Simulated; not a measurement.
Wanted: the native input for a run.

| Quantity | Value |
| --- | --- |
| Task | relaxation of cell and atoms |
| Functional | PBEsol |
| Potentials or basis | built-in PAW |
| Cutoff | 420 eV (not typed: the program's choice for these potentials) |
| k mesh | 8 × 8 × 8 |
| Occupations | fermi-dirac, width 0.05 eV |
| Spin | no spin polarisation |

The system is LuAs.

```
Lu As
1.0
     0.00000    2.83819    2.83819
     2.83819    0.00000    2.83819
     2.83819    2.83819    0.00000
Lu As
1 1
Cartesian
  2.8382 2.8382 2.8382
  0.0000 0.0000 0.0000
```

The cell is a database's computed one.

One way to write it, as run:

input.yaml

```yaml
crystal:
  lattice:
    - [0.0, 2.838190747, 2.838190747]
    - [2.838190747, 0.0, 2.838190747]
    - [2.838190747, 2.838190747, 0.0]
  atoms:
    - { symbol: Lu, position: [0.5, 0.5, 0.5] }
    - { symbol: As, position: [0.0, 0.0, 0.0] }
hamiltonian:
  xc: pbesol
  pseudopotentials: { kind: paw }
kpoints:
  mp_grid: { grid: [8, 8, 8] }
scf:
  occupations: { method: fermi_dirac, width: 0.05 }
output:
  forces: true
  stress: true
relax:
  f_tol: 0.01
  max_steps: 40
  cell: { stress_tol: 0.05 }
```

Potentials or basis: built-in PAW.

Launch:

```console
$ dft run input.yaml --threads 2 --pin off --max-ram 5632MiB --backend cpu --events-out ev --progress --plain --runs-dir out
```

It gave:

The relaxed volume is 22.08 Å³/atom and the relaxed cell is a = 3.968 Å, b = 3.968 Å, c = 3.968 Å, α = 60.00°, β = 60.00°, γ = 60.00°. The space group after relaxing (to 0.05 Å) is Fm-3m (No. 225), the energy gained by relaxing is 7.0 meV/atom and the ionic steps are 4. The pressure after relaxing is 0.0 GPa.

Caveat: the plane-wave basis is chosen anew once the cell has moved, so the energies of steps on either side of that aren't comparable; the PAW data sets come from PBE, with cores solved anew for the run's functional, which leaves a small shift of forces and pressure.

It took 5.6 s on 2 threads of Arm Neoverse V1 (shared host), peak memory 0.35 GiB.
